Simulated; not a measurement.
**WS2: the effect of functional**

Slab: WS2, a slab with vacuum.

```
W S
1.0
     3.18321    0.00000    0.00000
    -1.59160    2.75674    0.00000
     0.00000    0.00000   23.66876
W S
2 4
Direct
  0.66667 0.33333 0.36268
  0.33333 0.66667 0.63732
  0.66667 0.33333 0.70318
  0.33333 0.66667 0.42856
  0.66667 0.33333 0.57144
  0.33333 0.66667 0.29682
```

Alike in all runs:

```yaml
Program: an electronic-structure code
Task: band structure
Potentials_or_basis: all-electron LAPW, scalar-relativistic
Basis_error_allowed: 0.002 eV/atom
k_mesh: 10 × 10 × 2
Occupations: fermi-dirac, width 0.05 eV
Spin: no spin polarisation
```

| functional | cutoff | gap on the mesh (eV) | largest force (eV/Å) |
| --- | --- | --- | --- |
| PBEsol | 259 eV (chosen from the basis error) | ? | ? |
| LDA | 260 eV (chosen from the basis error) | 1.62 | 0.39 |
| r2SCAN | 259 eV (chosen from the basis error) | 1.76 | 0.01 |

Problem. What does the run with functional PBEsol give?

Solution. gap on the mesh 1.65 eV; largest force 0.11 eV/Å.

Caveats: spin-orbit coupling is left out, which moves the levels of the heavy elements.

A k mesh can miss the band edges.

Wall time of the runs with 6 atoms in the input: LDA band structure, 57 s; PBEsol band structure, 58 s; r2SCAN band structure, 61 s. They ran on 4 threads of Arm Neoverse V1. This isn't a like-for-like benchmark. The hosts were shared with other jobs. The program was a development build.
